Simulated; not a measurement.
ZrTiN2, 4 atoms in the cell. It takes space group P4/mmm (No. 123, tetragonal). The conventional cell has a = 3.159 Å, b = 3.159 Å, c = 4.460 Å, α = 90.00°, β = 90.00°, γ = 90.00°. Around Zr (site symmetry 4/mmm) lie 6 N at 2.23 Å. Ti (site symmetry 4/mmm) is surrounded by 6 N at 2.23 Å. Around N (site symmetry 4/mmm) lie 2 Ti at 2.23 Å and 4 Zr at 2.23 Å. Around N (site symmetry 4/mmm) lie 2 Zr at 2.23 Å and 4 Ti at 2.23 Å. The cell comes from a database or a generator and needn't be the stable form of this composition.

```yaml
Program: an electronic-structure code
Task: projected density of states
Functional: PBEsol
Potentials_or_basis: built-in PAW
Cutoff: "420 eV (not typed: the program's choice for these potentials)"
k_mesh: 8 × 8 × 6
Occupations: fermi-dirac, width 0.05 eV
Spin: no spin polarisation
Hubbard_terms: Ti d U = 4 eV, Zr d U = 4 eV
Hubbard_projectors: ortho-atomic (the default)
Double_counting: fll (the default)
```

Potentials or basis: built-in PAW.

Launch:

```sh
$ dft run input.yaml --threads 2 --pin off --max-ram 5632MiB --backend cpu --events-out ev --progress --plain --runs-dir out
```

Hardware: 2 threads of AMD EPYC 9R45 96-Core Processor (Zen 5), on a shared host.

Task: How long does it take, and how much memory?

Result: Wall time 3.1 s on 2 threads of AMD EPYC 9R45 96-Core Processor (Zen 5), with other jobs on the host, peak memory 0.54 GiB. Counts: scf iterations 11, plane waves 855, k points 60, bands 27.
